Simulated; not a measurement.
The system is HgS.

```
CELL_PARAMETERS angstrom
0.00000 2.79076 2.79076
2.79076 0.00000 2.79076
2.79076 2.79076 0.00000
ATOMIC_POSITIONS crystal
Hg 0.00000 0.00000 0.00000
S 0.50000 0.50000 0.50000
```

Measurements of this composition are mostly on another form, of space group No. 152.

- Program: an electronic-structure code
- Task: relaxation of cell and atoms
- Functional: RPBE
- Dispersion: D4
- Potentials or basis: built-in PAW
- Cutoff: 420 eV (not typed: the program's choice for these potentials)
- k mesh: 8 × 8 × 8
- Occupations: fermi-dirac, width 0.05 eV
- Spin: no spin polarisation

At the start: volume 21.74 Å³/atom.

Q: How do energy, volume and symmetry change on relaxing?

A: It ends after 5 steps and the volume is 20.50 Å³/atom (-5.7 %); space group Fm-3m (No. 225, to 0.05 Å).

The path:
```tsv
step	energy change (eV)	largest force (eV/Å)	volume (Å³)
1	0.0000	0.0000	43.47
2	-0.0180	0.0000	39.43
3	-0.0326	0.0000	41.18
4	-0.0329	0.0000	40.99
5	-0.0323	0.0000	40.99
```

Final structure:
```
Hg S
1.0
     0.00000    2.73673    2.73673
     2.73673    0.00000    2.73673
     2.73673    2.73673    0.00000
Hg S
1 1
Direct
  0.00000 0.00000 0.00000
  0.50000 0.50000 0.50000
```

Caveat: the plane-wave basis is chosen anew once the cell has moved, so the energies of steps on either side of that aren't comparable; pairwise dispersion overbinds metals, which lowers pressure and volume; the PAW data sets come from PBE, with cores solved anew for the run's functional, which leaves a small shift of forces and pressure.

Run time: the RPBE+D4 cell relaxation behind this (2 atoms in its input) took 6.1 s (wall time) on 2 threads of Arm Neoverse N1, with a peak memory of 0.31 GiB. Launch command: `dft run input.yaml --threads 2 --pin off --max-ram 5632MiB --backend cpu --events-out ev --progress --plain --runs-dir out`. The host was shared with other jobs. The program was a development build.
